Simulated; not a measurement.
# GaN: a vibration from a frozen displacement

These are results of an electronic-structure code, DFT r2SCAN, scalar-relativistic, plane waves, PAW, not measurements. The runs took a 500 eV cutoff, a Γ-centred 10×10×10 mesh and Gaussian smearing (0.05 eV). No spin polarisation. Energies are free energies at this smearing, counted from the undisturbed cell; pressure is positive in compression.

Reference structure (relaxed at this level; this zinc-blende form isn't the usual structure):

```xyz
2
Lattice="0.0000 2.2489 2.2489 2.2489 0.0000 2.2489 2.2489 2.2489 0.0000" Properties=species:S:1:pos:R:3 pbc="T T T"
Ga    0.0000    0.0000    0.0000
N     3.3734    3.3734    3.3734
```

Every N atom is moved by x along the Cartesian unit vector (0.577, -0.577, -0.577); the cell and all other atoms stay fixed. The cell's volume is 22.75 Å³; the moved atoms weigh 14.007 u together and the others 69.723 u.

| x (Å) | ΔE (meV/cell) | total force on the moved atoms along the move (eV/Å) | pressure (GPa) |
| --- | --- | --- | --- |
| -0.1000 | 53.98 | 0.9869 | 0.8829 |
| -0.0750 | 31.69 | 0.7909 | 0.5198 |
| -0.0500 | 14.70 | 0.5629 | 0.2420 |
| -0.0250 | 3.83 | 0.3002 | 0.0641 |
| 0.0000 | 0.00 | 0.0000 | 0.0013 |
| 0.0250 | 4.17 | -0.3407 | 0.0697 |
| 0.0500 | 17.40 | -0.7252 | 0.2865 |
| 0.0750 | 40.83 | -1.1574 | 0.6702 |
| 0.0875 | 56.75 | -1.3924 | 0.9305 |
| 0.1000 | 75.70 | -1.6411 | 1.2400 |

Question: What frequency belongs to this motion?

Answer: The force constant is k = −dF/dx = 12.817 eV/Å², from the parabola through x = -0.0250, 0 and 0.0250. In every cell the moved atoms swing against the rest, so the mass is μ = m₁m₂/(m₁ + m₂) = 11.664 u, and ν̃ = 521.5 cm⁻¹ × √(|k|/μ) = 547 cm⁻¹. To first order in x, and within 1 %, the force on every atom lies along the move and, within each of the two groups, in proportion to the atom's mass, so this is itself a mode at the zone centre of this cell, taken without macroscopic field (the transverse frequency in a polar insulator).

Question: How far does the harmonic law reach?

Answer: At x = -0.100 Å, kx²/2 = 64.09 meV against the computed 53.98 meV (-15.8 %): the well softens in this direction at large amplitude.

Cost: 10 runs of about 1.5 core-minutes in all, on Intel Xeon Platinum 8259CL (Skylake/Cascade Lake) (shared hosts).

The well is lopsided rather than simply soft: at the largest displacement the energy is 53.98 meV on the negative side but 75.70 meV on the positive side, while the mean of the two stays close to the harmonic value. The geometry explains this. Positive x drives N straight at one of its four Ga neighbours, where short-range repulsion rises steeply; negative x takes it away from that neighbour and towards the open face between the other three. The optical mode is triply degenerate in zinc blende, so its harmonic frequency doesn't depend on direction, but the cubic term does: it is greatest along the bond axes and vanishes along the cube axes. The high frequency, 547 cm⁻¹, reflects stiff, polar Ga–N bonds and the light N atom, which carries most of the motion. Pressure rises for either sign of x, which means that the mode softens as the crystal expands, the usual behaviour of a bond-stretching vibration. An anharmonic frequency shift doesn't follow from this single line, since coupling to other phonons also contributes.
